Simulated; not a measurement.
Crystal: NiO2.

```
Ni O
1.0
     2.79878    0.00000    0.00000
    -1.39939    2.42382    0.00000
     0.00000    0.00000    4.61827
Ni O
1 2
Direct
  0.00000 0.00000 0.50000
  0.33333 0.66667 0.29396
  0.66667 0.33333 0.70604
```

The cell comes from a database or a generator and needn't be the stable form of this composition.

Base run:

* Program: an electronic-structure code
* Functional: revPBE
* Potentials or basis: built-in PAW
* Cutoff: 420 eV (not typed: the program's choice for these potentials)
* k mesh: 8 × 8 × 5
* Occupations: fermi-dirac, width 0.05 eV
* Spin: collinear spin, ferromagnetic start
* Starting moments: [1.0, 0.0, 0.0] μB

Its results: band gap on the k mesh 1.06 eV, indirect (least direct gap 1.28 eV); pressure 6.7 GPa; net moment 0.00 μB per cell; largest force 0.134 eV/Å.

Q: The run is repeated on the same cell with these changes: functional from revPBE to BLYP. What comes out?

A: Band gap on the k mesh 1.09 eV, indirect (least direct gap 1.32 eV); pressure 8.7 GPa; net moment 0.00 μB per cell; largest force 0.249 eV/Å.

Caveats: the PAW data sets come from PBE, with cores solved anew for the run's functional, which leaves a small shift of forces and pressure; the starting moments weren't kept.

A k mesh can miss the band edges.

Wall time of the runs with 3 atoms in the input: BLYP band structure, 5.1 s; revPBE band structure, 6.3 s. They ran on 2 threads of Arm Neoverse V1. Launch command: `dft run input.yaml --threads 2 --pin off --max-ram 5632MiB --backend cpu --events-out ev --progress --plain --runs-dir out`. The times give a sense of scale, and aren't a controlled comparison. The hosts were shared, and the program was a development build.
